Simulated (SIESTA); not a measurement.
## WS2 under changes of volume

One of the cells (35.309 Å³/atom); the others are scaled copies at fixed shape and fractional positions:

```
W S
1.0
     3.20429    0.00000    0.00000
    -1.60215    2.77500    0.00000
     0.00000    0.00000   23.82551
W S
2 4
Direct
  0.66667 0.33333 0.36268
  0.33333 0.66667 0.63732
  0.66667 0.33333 0.70318
  0.33333 0.66667 0.42856
  0.66667 0.33333 0.57144
  0.33333 0.66667 0.29682
```

- Program: SIESTA 5.4.2
- Functional: PBEsol
- Potentials or basis: PseudoDojo 0.4 standard (PBEsol files)
- Basis: DZP (energy shift 0.003 Ry; two zetas on semicore shells)
- Grid cutoff: 800 Ry
- Energy shift: 0.003 Ry
- k mesh: 10 × 10 × 2
- Occupations: fermi-dirac, width 0.05 eV
- Spin: no spin polarisation

| volume (Å³/atom) | energy over the lowest point (meV/atom) | gap on the mesh (eV) | largest force (eV/Å) |
| --- | --- | --- | --- |
| 32.540 | 37.43 | 1.75 | 1.643 |
| 33.232 | 14.96 | 1.73 | 1.182 |
| 33.924 | 1.86 | 1.72 | 0.755 |
| 35.309 | 0.00 | 1.63 | 0.055 |
| 36.001 | 9.68 | 1.59 | 0.393 |
| 36.694 | ? | ? | ? |

Q: What does the run at 36.694 Å³/atom give?

A: Energy over the lowest point 25.43 meV/atom; gap on the mesh 1.56 eV; largest force 0.707 eV/Å.

Worked out: A Birch-Murnaghan fit of order 3 (a polynomial in V^(-2/3)) to the other rows has its minimum at 34.69 Å³/atom with B0 = V·E''(V) = 87 GPa and B' = 4.3 at fixed shape and positions, which overstates the stiffness. It gives 25.51 meV/atom at 36.694 Å³/atom, against the run's 25.43. A parabola through the other rows of the gap, of slope -3.28 eV per unit of ln V there, extrapolates to 1.53 eV, against the run's 1.56.

Energies are extrapolated to zero smearing.

Caveats: short orbitals over semicore shells can move pressures by several GPa; spin-orbit coupling is left out, which moves the levels of the heavy elements; the basis of atomic orbitals isn't converged, which shifts pressures, moduli and gaps.

A mesh can miss the band edges.

Run times: 6 timed runs behind this (PBEsol single point; inputs of 6 atoms) took 83 to 96 s of wall time each (median 90 s), on one thread of Arm Neoverse V1. Launch command of the longest: `siesta WS2.fdf > WS2.out 2>&1`. The hosts were shared, so the times are rough.
